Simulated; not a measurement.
## How far is PAW off for Zr2Au?

```
CELL_PARAMETERS angstrom
-1.63600 1.63600 5.75000
1.63600 -1.63600 5.75000
1.63600 1.63600 -5.75000
ATOMIC_POSITIONS crystal
Zr 0.34000 0.34000 0.00000
Zr 0.66000 0.66000 0.00000
Au 0.00000 0.00000 0.00000
```

Atoms are numbered in the order listed.

Conventional cell: a = 3.272 Å, b = 3.272 Å, c = 11.500 Å, α = 90.00°, β = 90.00°, γ = 90.00°. Zr (atom 1) is surrounded by 4 Au at 2.96 Å and 8 Zr at 3.10 to 3.27 Å. Au (atom 3) has 8 Zr at 2.96 Å and 4 Au at 3.27 Å as nearest neighbours.

The cell is COD entry 1510330, as deposited and not checked against the literature; nothing was relaxed.

Spin polarisation is left out, and whether a magnetic state lies lower isn't shown here.

Spin–orbit coupling is left out, though it moves levels of the heavy atoms by tenths of an eV or more.

All numbers are computed: DFT, PBEsol, PAW with the program's default frozen-core files, scalar-relativistic; DFT, PBEsol, all-electron LAPW, scalar-relativistic.

For PAW: a Γ-centred 17×17×17 k mesh, Fermi–Dirac smearing of 0.05 eV, cutoff 420 eV, no spin polarisation; the PAW files were made with PBE, and the program remakes their frozen cores for this functional. LAPW targets a basis error of 0.5 meV/atom. The runs share mesh, smearing and spin set-up. Plane-wave (PAW) pressures include the program's estimate of the Pulay term.

Stress and pressure are positive in compression.

Levels count from the Fermi level.

PAW results:

| quantity | PAW |
| --- | --- |
| pressure (GPa) | -0.14 |
| stress xx (GPa) | -0.21 |
| stress zz (GPa) | -0.01 |
| force on Zr1, z (eV/Å) | 0.045 |
| highest filled level at N (eV) | -0.964 |
| lowest empty level at N (eV) | 0.393 |
| highest filled level at Γ (eV) | -0.577 |
| lowest empty level at Γ (eV) | 0.617 |
| highest filled level at X (eV) | -0.753 |
| lowest empty level at X (eV) | 1.357 |

**Question.** What does full-potential LAPW give for the same quantities?

**Answer.** 
```json
{"quantity": "pressure (GPa)", "LAPW": "-0.14"}
{"quantity": "stress xx (GPa)", "LAPW": "-0.20"}
{"quantity": "stress zz (GPa)", "LAPW": "0.00"}
{"quantity": "force on Zr1, z (eV/Å)", "LAPW": "0.047"}
{"quantity": "highest filled level at N (eV)", "LAPW": "-0.964"}
{"quantity": "lowest empty level at N (eV)", "LAPW": "0.393"}
{"quantity": "highest filled level at Γ (eV)", "LAPW": "-0.577"}
{"quantity": "lowest empty level at Γ (eV)", "LAPW": "0.618"}
{"quantity": "highest filled level at X (eV)", "LAPW": "-0.752"}
{"quantity": "lowest empty level at X (eV)", "LAPW": "1.357"}
```

Run times: of two timed runs behind this (inputs of 3 atoms), the shorter took 84 s of wall time and the longer 6.7 min, on one thread of Intel Xeon Platinum 8259CL (Skylake/Cascade Lake). Launch command: `dft run input.yaml --threads 1 --pin off --max-ram 4096MiB --backend cpu --events-out ev --progress --plain --runs-dir out`. The hosts were shared with other jobs. The program was a development build.
